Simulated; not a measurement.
# TaN: a single-point run

The task is a single point on TaN that gives the gradients at the nuclei.

Program: an electronic-structure code. Level of theory: DFT, PBE, plane-wave PAW, default files, scalar-relativistic. These are calculated values, not measurements.

**What is known from experiment.**

The best established values are the cell and the density. A reference work gives a = 0.5181 nm and c = 0.2902 nm for hexagonal powder [7]. With three formula units, this cell reproduces the compiled densities of 14.4 g/cm³ [7] and 14.36 g/cm³ [6], both listed for the hexagonal form.

For the enthalpy of formation from the elements, two compilations give −251 kJ/mol [3] and −60.1 kcal/mol at 298.15 K [5], which are the same to within rounding. The compiled molar heat capacity is 9.7 cal/(mol K) at 293 K [2], or about 41 J/(mol K), and 45.4 J/(mol K) at 400 K [1].

A mean linear expansion coefficient of 3.6 × 10⁻⁶ /K between 0 and 1200 °C [11] and an elastic modulus of 587 GPa for ceramic material [9] are also compiled. Tantalum nitrides vary in nitrogen content, and the mononitride also occurs in other structures, including cubic δ-TaN. These two values therefore indicate magnitude and are not fine tests of a calculation on the ε phase.

Three values are doubtful for this phase. A compiled formation enthalpy of −51.2 kcal/mol at 298.15 K [4] is old, and is about 9 kcal/mol less negative than the value in [5]. A fit to X-ray reflectivity gave 12.0 ± 0.5 g/cm³ for a sputtered film about 15 nm thick on SiO₂/Si, annealed in vacuum at 700 °C, with a N/metal ratio of 0.7–1 [8]; this describes the film, not the ideal crystal. The Ta 4f₇/₂ binding energy of 23.2 eV, referenced to adventitious C 1s at 284.8 eV, was assigned to δ-TaN, a minority phase in a Ta₂N₃(O) film grown at 800 °C [10], and so belongs to another structure.

Sources

[1] a printed reference work, on enthalpies of phase change and heat capacities
[2] a printed reference work, on specific heat of refractory nitrides, aluminides and silicides
[3] a printed reference work, on thermochemical data of elements and inorganic compounds
[4] a printed reference work, on heats and free energies of formation of compounds
[5] a printed reference work, on standard thermochemical properties of inorganic compounds
[6] a printed reference work, on nitriding of steel and alloy nitride properties
[7] a printed reference work, on physical properties of tantalum compounds and intermetallics
[8] "Chemical Interaction of Hydrogen Radicals (H*) with Transition Metal Nitrides" (2023, doi:10.1021/acs.jpcc.3c04490)
[9] a printed reference work, on properties of hard compounds for cemented carbide tools
[10] "Metastable Ta2N3 with highly tunable electrical conductivity via oxygen incorporation" (2021, doi:10.1039/d1mh00017a)
[11] a printed reference work, on physical properties of refractory transition metal compounds

This is context; the session makes no direct comparison.

**1. Starting point**

It takes space group P-62m (No. 189, hexagonal). Conventional cell: a = 3.637 Å, b = 3.637 Å, c = 2.038 Å, α = 90.00°, β = 90.00°, γ = 120.00°. Ta (site symmetry -6) is surrounded by 6 N at 1.51 Å. Ta (site symmetry -62m) is surrounded by 3 N at 1.43 Å. N (site symmetry m2m) is surrounded by 5 Ta at 1.43 to 1.51 Å.

Coordinates:

```xyz
6
Lattice="3.6372 0.0000 0.0000 -1.8186 3.1499 0.0000 0.0000 0.0000 2.0377" Properties=species:S:1:pos:R:3 pbc="T T T"
Ta    0.0000    2.0999    1.0189
Ta    1.8186    1.0500    1.0189
Ta    0.0000    0.0000    0.0000
N     1.4289    0.0000    0.0000
N     1.1042    1.9125    0.0000
N    -0.7144    1.2374    0.0000
```

**2. The run**

Contents of input.yaml:

```yaml
crystal:
  lattice:
    - [3.63720061, 0.0, 0.0]
    - [-1.8186003, 3.14990812, 0.0]
    - [0.0, 0.0, 2.0377]
  atoms:
    - { symbol: Ta, position: [0.3333333333, 0.6666666667, 0.5], spin: 2.0 }
    - { symbol: Ta, position: [0.6666666667, 0.3333333333, 0.5], spin: 2.0 }
    - { symbol: Ta, position: [0.0, 0.0, 0.0], spin: 2.0 }
    - { symbol: "N", position: [0.39285, 0.0, 0.0] }
    - { symbol: "N", position: [0.60715, 0.60715, 0.0] }
    - { symbol: "N", position: [0.0, 0.39285, 0.0] }
magnetization:
  spin_polarized: true
kpoints:
  mp_grid: { grid: [10, 10, 16] }
scf:
  occupations: { method: fermi_dirac, width: 0.05 }
  max_iter: 80
hamiltonian:
  xc: pbe
  pseudopotentials: { kind: paw }
output:
  forces: true
  stress: true
  populations: true
  efg:
    quadrupole_moments_barn: { Ta: 3.17, "N": 0.02044 }
    contact_densities: true
```

The run is started by

```sh
$ dft run input.yaml --threads 1 --pin off --max-ram 3072MiB --backend cpu --events-out ev --progress --plain --runs-dir out
```

The log of the run, shortened:

```text
Warning: RAYON_NUM_THREADS=1 ignored (pool sized by the plan → 1); use --threads N
Ta: output.efg is read without spin–orbit coupling, which moves field gradients at and beside such atoms by some per cent and up to a factor of two; PAW files take it under magnetization.noncollinear and magnetization.spin_orbit
[...]
Pseudopotentials: kind: paw
Pseudopotential: Ta, paw, valence charge 13, recommended cutoff 420 eV (normal), Ta.paw
Pseudopotential: N, paw, valence charge 5, recommended cutoff 420 eV (normal), N.paw
Functional definition: PBE
[...]
Crystal: 6 atoms, lattice volume = 23.346 Å³
Basis set: ecut = 420 eV, 439 PW (Γ), exchange–correlation on 50×50×30 points (8 copies of the dense FFT grid, shifted against one another)
Bands: 36, of which v1, the nominal top of the filled ones, is band 27 counted from 1 (26 counted from 0)
Symmetry: 12 space group operations
Space group: P-62m (ITA 189), of the structure as read, at distance tolerance 2.9e-5 Å
Magnetic group: BNS 189.221 (UNI 1451), of the structure as read, at distance tolerance 2.9e-5 Å
k-points: 126 of 1600 (time reversal used)
[...]
Starting moments: Σ|m| = 6 μB on 3 of 6 sites
[...]
SCF iter   1: F=—  HF=-30718.394630 eV  |F-HF|=—  |Δ(HF+E_count)|=         —  Δρ=3.02e-1 (↑3.02e-1 ↓2.89e-1)  dr2=3.65e1  dr2_m=3.23e0  M=0.377 μB ∫|m|=0.404 μB  β_m=0.30  ethr=3.10e-3  ⟨swp⟩=6.8  Hψ=44334  notcnv=0  defer=7
[...]
WARN: the starting moments were not kept: the SCF closed with an absolute magnetisation of 6.8e-7 μB, where they sum to 6 μB in size (3 sites). That is at most 0.1 of that sum. Measured as dr2_m measures the in/out step, that magnetisation stands 8.9e-14 eV from none, at or under the [...]
  atom   6  N     -4.78297769     8.28436039     0.00000000
[...]
--- Stress (GPa, compression-positive) ---
     2890.934618      -0.000000      -0.000000
       -0.000000    2890.934618       0.000000
       -0.000000       0.000000    3040.972522
  P = ⅓ Tr σ = 2940.9473 GPa (29409.473 kbar)
--- PAW observables at the nuclei: V_zz in 10²¹ V/m², potentials from the cell's mean, atoms counted from 1 ---
  atom   1  Ta V_zz =  -109.279479   η = 0.0000   by run symmetry: allowed   C_q = -8376.3004 MHz
            electrostatic potential = -14558.239124 V   contact ρ = 8155008.733704 e/Å³   contact ρ_s (e/Å³): all electrons -0.000002, valence +0.000003
  atom   2  Ta V_zz =  -109.279479   η = 0.0000   by run symmetry: allowed   C_q = -8376.3004 MHz
            electrostatic potential = -14558.239124 V   contact ρ = 8155008.733704 e/Å³   contact ρ_s (e/Å³): all electrons -0.000002, valence +0.000003
[...]
            electrostatic potential = -14556.841601 V   contact ρ = 8154949.264455 e/Å³   contact ρ_s (e/Å³): all electrons +0.000011, valence +0.000006
[...]
            electrostatic potential = -576.450424 V   contact ρ = 1422.431022 e/Å³   contact ρ_s (e/Å³): all electrons -0.000001, valence -0.000001
[...]
            electrostatic potential = -576.450424 V   contact ρ = 1422.431022 e/Å³   contact ρ_s (e/Å³): all electrons -0.000001, valence -0.000001
[...]
            electrostatic potential = -576.450424 V   contact ρ = 1422.431022 e/Å³   contact ρ_s (e/Å³): all electrons -0.000001, valence -0.000001
--- Band table (eV; the first three rows and the last of 252) ---
[...]
--- Löwdin populations: 6 sites ---
  site symbol       q [e]    m [muB]
     0     Ta     12.7434     0.0000
     1     Ta     12.7434     0.0000
     2     Ta     13.0116     0.0000
     3      N      5.0730    -0.0000
     4      N      5.0730    -0.0000
     5      N      5.0730    -0.0000
  spilling = 0.005235 (of n_electrons = 54.000000)
```

Wall time 29 s (1 thread of AMD EPYC 9R14 (Zen 4), shared host); peak memory 0.61 GiB.

**3. A second look at the input**

This run ends as converged, with warnings (gradients without spin orbit, seeded moment not kept). It gives a pressure of 2941 GPa and a largest force of 9.6 eV/Å, which is large; a structure far from rest gives such values too, whatever the setting.

The structure is squeezed far below its natural size. The shortest distance in the input is 1.43 Å, between atoms 3 (Ta) and 6 (N).

What to do: use the intended lattice or bond lengths.

**4. A check with that setting changed**

Besides the cure, the input differs in kpoints.mp_grid, scf.occupations, scf.max_iter, output requests.

Changes to input.yaml since step 2:

```diff
@@ -2,5 +2,5 @@
   lattice:
-    - [3.63720061, 0.0, 0.0]
-    - [-1.8186003, 3.14990812, 0.0]
-    - [0.0, 0.0, 2.0377]
+    - [5.1960008669, 0.0, 0.0]
+    - [-2.5980004334, 4.4998687488, 0.0]
+    - [0.0, 0.0, 2.911]
   atoms:
@@ -15,6 +15,5 @@
 kpoints:
-  mp_grid: { grid: [10, 10, 16] }
+  mp_grid: { grid: [7, 7, 10] }
 scf:
-  occupations: { method: fermi_dirac, width: 0.05 }
-  max_iter: 80
+  occupations: { method: fermi_dirac, width: 0.02 }
 hamiltonian:
@@ -29 +28,5 @@
     contact_densities: true
+  write_density: true
+  write_potential: true
+  elf: true
+  volumetric_format: npy
```

The run is started by

```sh
$ dft run input.yaml --threads 1 --pin off --max-ram 3072MiB --backend cpu --events-out ev --progress --plain --runs-dir out
```

Excerpt of the output:

```text
[...]
Basis set: ecut = 420 eV, 1287 PW (Γ), exchange–correlation on 72×72×40 points (8 copies of the dense FFT grid, shifted against one another)
[...]
Magnetic group: BNS 189.221 (UNI 1451), of the structure as read, at distance tolerance 4.1e-5 Å
k-points: 48 of 490 (time reversal used)
[...]
SCF iter   1: F=—  HF=-30957.119430 eV  |F-HF|=—  |Δ(HF+E_count)|=         —  Δρ=6.95e-2 (↑6.95e-2 ↓5.91e-2)  dr2=3.83e0  dr2_m=1.80e0  M=0.157 μB ∫|m|=0.579 μB  β_m=0.30  ethr=3.10e-3  ⟨swp⟩=6.0  Hψ=14123  notcnv=0
[...]
preconditioner: auto → Resta (q_TF=auto, 2.625 Å⁻¹)  ε∞=6.3  [insulator: Δε(μ)=0.096 eV  Ē_g=10.733 eV  σ=0.020 eV  W_gap=0.82  n_scr=26 (ndim 8)  ℏωp=24.7 eV  f_vac=0.000  D(μ)=0.23/eV (n_scr^D=0)  ε∞_Penn≈6.3]
[...]
SCF iter   2: F=—  HF=-30956.036244 eV  |F-HF|=—  |Δ(HF+E_count)|=    1.08e0  Δρ=4.63e-2 (↑4.63e-2 ↓4.01e-2)  dr2=1.15e0  dr2_m=8.87e-1  M=0.146 μB ∫|m|=0.484 μB  β_m=0.53  ethr=3.10e-3  ⟨swp⟩=2.2  Hψ=5645  notcnv=0  defer=248
[...]
SCF iter   9: F=—  HF=-30955.753829 eV  |F-HF|=—  |Δ(HF+E_count)|=   2.09e-8  Δρ=9.74e-7 (↑9.74e-7 ↓8.62e-7)  dr2=3.08e-9  dr2_m=4.77e-11  M=-0.000 μB ∫|m|=0.000 μB  β_m=0.99  ethr=9.86e-11  ⟨swp⟩=2.0  Hψ=5100  notcnv=0  defer=238
SCF iter  10: F=-30955.753829 eV  HF=-30955.753829 eV  |F-HF|=4.00e-10  |Δ(HF+E_count)|=  4.26e-10  Δρ=2.49e-7 (↑2.45e-7 ↓2.49e-7)  dr2=4.60e-10  dr2_m=2.94e-12  M=-0.000 μB ∫|m|=0.000 μB  ethr=5.71e-12  ⟨swp⟩=10.9  Hψ=19419  notcnv=0
[...]
SCF converged after 10 iterations
Magnetization: -0.0000 μB (27.0000 up, 27.0000 down)
[...]
Free energy (F): -30955.753829 eV
[...]
E sigma→0 (E₀):  -30955.753318 eV
[...]
Fermi energy:    19.705381 eV
[...]
  P = ⅓ Tr σ = 4.9541 GPa (49.541 kbar)
[...]
```

Wall time 23 s (1 thread of AMD EPYC 9R14 (Zen 4), shared host); peak memory 0.53 GiB.

Site by site (atoms counted from 1):

| site | atoms | first shell | V_zz (10²¹ V/m²) | η | C_Q (MHz) |
| --- | --- | --- | --- | --- | --- |
| Ta1 | 1, 2 | 6 N at 2.16 Å | -20.1 | 0.00 | -1539 (¹⁸¹Ta) |
| Ta3 | 3 | 3 N at 2.04 Å; also 3 N at 3.15 Å | 13.77 | 0.00 | 1056 (¹⁸¹Ta) |
| N | 4, 5, 6 | 5 Ta at 2.04–2.16 Å | -1.43 | 0.33 | -0.708 (¹⁴N) |

V_zz is the principal component of the electric field gradient with the largest magnitude, η = (V_xx − V_yy)/V_zz and C_Q = eQV_zz/h. Quadrupole moments are those of Pyykkö's year-2017 table.

| run | ending | energy change | pressure (GPa) | gap (eV) | force (eV/Å) | cycles | time |
| --- | --- | --- | --- | --- | --- | --- | --- |
| first try | converged | +28.67 eV/atom | 2940.9 | 0.00 | 9.57 | 11 | 29 s |
| second try | converged | 0 | 5.0 | 0.00 | 0.05 | 10 | 23 s |

**5. Results**

| quantity | value |
| --- | --- |
| first try | converged, 11 SCF cycles |
| fault in the input | structure squeezed |
| second try | converged, 10 SCF cycles |
| energy (zero set by the potentials) | -30955.7538 eV |
| pressure | 4.95 GPa |
| gap on the mesh | none (metal on this mesh) |
| largest force | 0.045 eV/Å |
| largest V_zz in size | 20.1 × 10²¹ V/m² at Ta1 |

What this shows: Both runs converge, but the first lies +28.67 eV/atom from the second; on mending, the pressure goes from 2940.9 to 5.0 GPa, the largest force goes from 9.57 to 0.05 eV/Å. Only the second answers the question as it was meant. The largest force in the second run is 0.045 eV/Å, so the atoms are close to their relaxed places.
